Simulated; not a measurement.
Cell and atoms are relaxed with the symmetry kept. Start:

```yaml
crystal:
  lattice:
    - [3.99225, 0.00000, 0.00000]
    - [-1.99612, 3.45739, 0.00000]
    - [0.00000, 0.00000, 8.75709]
  atoms:
    - { symbol: Ca, position: [0.33333, 0.66667, 0.23517] }
    - { symbol: Ca, position: [0.33333, 0.66667, 0.76483] }
    - { symbol: Si, position: [0.66667, 0.33333, 0.50000] }
    - { symbol: Si, position: [0.00000, 0.00000, 0.00000] }
    - { symbol: Si, position: [0.00000, 0.00000, 0.50000] }
    - { symbol: Ni, position: [0.66667, 0.33333, 0.00000] }
```

Computed with DFT PBE+D3(BJ), scalar-relativistic, plane waves, PAW.

Plane waves to 420 eV, a k mesh through Γ of 12×12×4 on the computed 6-atom cell and Gaussian smearing (0.10 eV); no spin polarisation.

**Question.** What does it relax to?

**Answer.** The volume drops by 0.89 Å³/atom to 19.26 Å³/atom, and the energy falls by 8.0 meV/atom. Final structure:
```yaml
crystal:
  lattice:
    - [3.95522, 0.00000, 0.00000]
    - [-1.97761, 3.42532, 0.00000]
    - [0.00000, 0.00000, 8.52797]
  atoms:
    - { symbol: Ca, position: [0.33333, 0.66667, 0.23704] }
    - { symbol: Ca, position: [0.33333, 0.66667, 0.76296] }
    - { symbol: Si, position: [0.66667, 0.33333, 0.50000] }
    - { symbol: Si, position: [0.00000, 0.00000, 0.00000] }
    - { symbol: Si, position: [0.00000, 0.00000, 0.50000] }
    - { symbol: Ni, position: [0.66667, 0.33333, 0.00000] }
```

Spin polarisation was left out, and a magnetic state may lie lower.

Cost: the PBE+D3(BJ) cell relaxation behind this (6 atoms in its input) needed 1.8 min of wall time on one thread (processor not recorded). The program was a development build.
